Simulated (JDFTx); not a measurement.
Crystal: BeSe.

```
Se Be
1.0
     0.00000    2.53500    2.53500
     2.53500    0.00000    2.53500
     2.53500    2.53500    0.00000
Se Be
1 1
Direct
  0.75000 0.75000 0.75000
  0.00000 0.00000 0.00000
```

```yaml
Program: JDFTx 1.7.0 (patched build)
Task: single point
Functional: PBE
Potentials_or_basis: PseudoDojo-SR-PBE-0.5-standard
Cutoff: 1197 eV
Density_cutoff: 9578 eV
k_mesh: 9 × 9 × 9
Occupations: fermi-dirac, width 0.05 eV
Spin: no spin polarisation
```

On this cell: pressure 5.5 GPa; largest force zero by symmetry; band gap on the k mesh 2.62 eV, indirect (least direct gap 4.70 eV).

The same run follows on a disturbed copy (atoms moved at random, drawn with an rms of 0.05 Å):

```
CELL_PARAMETERS angstrom
0.00000 2.53500 2.53500
2.53500 0.00000 2.53500
2.53500 2.53500 0.00000
ATOMIC_POSITIONS crystal
Se 0.74713 0.76402 0.73614
Be 0.00080 0.99373 0.99861
```

Question: What does the disturbed cell give?

Answer: The energy moves by +7.8 meV/atom; pressure 5.7 GPa; largest force 0.491 eV/Å; band gap on the k mesh 2.39 eV, indirect (least direct gap 4.46 eV).

Forces on the atoms (eV/Å):
```
Se  -0.123  0.330 -0.342
Be   0.123 -0.330  0.342
```

Stress tensor (GPa, compression positive):
```
 5.70  1.14 -1.10
 1.14  5.65  0.41
-1.10  0.41  5.64
```

Caveats: an odd mesh through Γ misses points on the zone boundary, where band edges often lie.

Timing: of two timed runs behind this (PBE single point; inputs of 2 atoms), the shorter took 2.1 min of wall time and the longer 22 min, on one thread of Arm Neoverse V1. Launch command: `jdftx -c 1 -i BeSe.in -o BeSe.out`. The hosts were shared, so the times are rough.
